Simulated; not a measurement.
**Structure search for Ag2F**

Computed with DFT PBE, scalar-relativistic, plane waves, PAW. All cells share a 420 eV cutoff and Γ-centred k meshes spaced at most about 0.3 Å⁻¹ (about 0.25 or finer for metals, 2π included). No spin polarisation.

Energies over the elements count from the elements' standard structures at the same level (F₂ as a molecule), with no fitted energy shifts.

These are static total energies at zero pressure. The comparison covers the computed candidates alone. In P-3m1, P-4m2, P6/mmm, Cmmm an odd number of electrons in the primitive cell allows no gap without spin; a larger cell or a magnetic state could open one. A magnetic state wasn't ruled out in cells without spin, among them P-3m1, P-4m2, P6/mmm, Cmmm.

Invented guesses and database cells were relaxed alike, and ends that match in structure were merged. ΔE counts from the first row. Coordination counts F atoms around Ag (those within 1.25 times the shortest such distance or 1.15 times the sum of covalent radii; the shortest distance is added where it is long for a bond). The ends were matched against large subsets of the Crystallography Open Database and the Materials Project, so a missing match doesn't prove that a structure is unreported.

| # | reached from | type and space group | atoms | Å³/atom | coordination | ΔE (meV/atom) | gap on mesh (eV) | in databases | checks |
| --- | --- | --- | --- | --- | --- | --- | --- | --- | --- |
| 1 | a cell as deposited in COD | anti-cadmium iodide, P-3m1 (No. 164) | 3 | 15.5 | Ag 3 from 2.5 Å | 0 | 0.00 | COD | - |
| 2 | Ta2H type (P-4m2) | P-4m2 (No. 115) | 3 | 16.7 | Ag 2 | 38 | 0.00 | no match | no imaginary mode at Γ (other wave vectors untested) |
| 3 | random cell | P6/mmm (No. 191) | 3 | 17.3 | Ag 1 | 212 | 0.00 | no match | - |
| 4 | random cell | Cmmm (No. 65) | 3 | 20.3 | Ag 2 | 407 | 0.00 | no match | - |

The lowest: Space group P-3m1 (No. 164), trigonal, a = 3.046 Å, c = 5.790 Å. Ag has 3 F at 2.50 Å, 3 Ag at 2.83 Å and 6 Ag at 3.05 Å; F has 6 Ag at 2.50 Å and 6 F at 3.05 Å. Its energy over the elements is −0.70 eV/atom. It is a structure that the Crystallography Open Database (COD) lists.

```
Ag F
1.0
     3.04638    0.00000    0.00000
    -1.52319    2.63824    0.00000
     0.00000    0.00000    5.79001
Ag F
2 1
Direct
  0.33333 0.66667 0.69195
  0.66667 0.33333 0.30805
  0.00000 0.00000 0.00000
```

The second: Space group P-4m2 (No. 115), tetragonal, a = 2.983 Å, c = 5.636 Å. Ag has 2 F at 2.36 Å and 8 Ag at 2.88–2.98 Å; F is surrounded by 4 Ag at 2.36 Å and 4 F at 2.98 Å. Counting F atoms around Ag, the first has Ag 3 from 2.5 Å and the second has Ag 2. Shaken at random and relaxed again, row 2 came back. Cells without such a test can be saddle points.

```
Ag F
1.0
     2.98300    0.00000    0.00000
     0.00000    2.98300    0.00000
     0.00000    0.00000    5.63588
Ag F
2 1
Direct
  0.50000 0.00000 0.67439
  0.00000 0.50000 0.32561
  0.00000 0.00000 0.00000
```

Some structure types and database cells were kept out of the candidates from the start, so a known form may be missing.
